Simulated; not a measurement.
AsP under changes of volume

One of the cells (19.561 Å³/atom); the others are scaled copies at fixed shape and fractional positions:

```
As P
1.0
     1.84263    1.06384    3.32627
    -1.84263    1.06384    3.32627
     0.00000   -2.12769    3.32627
As P
1 1
Direct
  0.77252 0.77252 0.77252
  0.22748 0.22748 0.22748
```

The cell comes from a database or a generator and needn't be the stable form of this composition.

* Program: an electronic-structure code
* Functional: PBE
* Potentials or basis: all-electron LAPW, scalar-relativistic
* Cutoff: 266 eV (chosen from the basis error)
* Basis error allowed: 0.0005 eV/atom
* k mesh: 9 × 9 × 9
* Occupations: fermi-dirac, width 0.05 eV
* Spin: no spin polarisation

```csv
volume (Å³/atom),energy over the lowest point (meV/atom),pressure (GPa),largest force (eV/Å)
18.388,?,?,?
18.779,6.17,3.0,0.220
19.170,1.01,1.3,0.087
19.561,0.00,-0.4,0.036
19.952,2.71,-1.8,0.150
20.344,8.78,-3.1,0.257
20.735,17.92,-4.3,0.356
```

Q: What does the run at 18.388 Å³/atom give?

A: Energy over the lowest point 15.95 meV/atom; pressure 5.0 GPa; largest force 0.364 eV/Å.

Worked out: A Birch-Murnaghan fit of order 3 (a polynomial in V^(-2/3)) to the other rows has its minimum at 19.47 Å³/atom with B0 = V·E''(V) = 78 GPa and B' = 4.1 at fixed shape and positions, which overstates the stiffness. It gives 15.89 meV/atom at 18.388 Å³/atom, against the run's 15.95, and -dE/dV = 5.0 GPa, against 5.0.

Energies are extrapolated to zero smearing.

Time and hardware: 7 timed runs behind this (PBE single point; inputs of 2 atoms) needed 38 to 50 s of wall time each (median 41 s), on one thread of Intel Xeon at 2.5 GHz (Skylake/Cascade Lake). Launch command: `dft run input.yaml --threads 1 --pin off --max-ram 3072MiB --backend cpu --events-out ev --progress --plain --runs-dir out`. The hosts were shared, so the times are rough. The program was a development build.
